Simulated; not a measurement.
SrC2: equation of state with LDA

The system is SrC2.

```
Sr C
1.0
    -2.05715    2.05715    3.38300
     2.05715   -2.05715    3.38300
     2.05715    2.05715   -3.38300
Sr C
1 2
Direct
  0.00000 0.00000 0.00000
  0.58800 0.58800 0.00000
  0.41200 0.41200 0.00000
```

```
Program             : unnamed code
Task                : equation of state
Functional          : LDA
Potentials or basis : all-electron LAPW, scalar-relativistic
Basis error allowed : 0.002 eV/atom
k mesh              : 9 × 9 × 9
Occupations         : fermi-dirac, width 0.05 eV
Spin                : no spin polarisation
```

```json
{"Equilibrium volume": "19.66 Å³/atom", "Bulk modulus at fixed shape and positions": "79 GPa", "Pressure derivative of the bulk modulus": "3.9"}
```

Energy against volume, from the lowest point:
```csv
volume (Å³/atom),energy (meV/atom)
17.943,42.57
18.325,24.71
18.707,11.97
19.089,3.88
19.470,0.02
19.852,0.00
20.234,3.48
```

All runs of the series together: 6 min on 2 threads of Arm Neoverse V1, on a shared host.

Caveat: the cell was scaled at fixed shape and fractional positions, which overstates the stiffness of a crystal with free parameters, most of all of layers and chains.
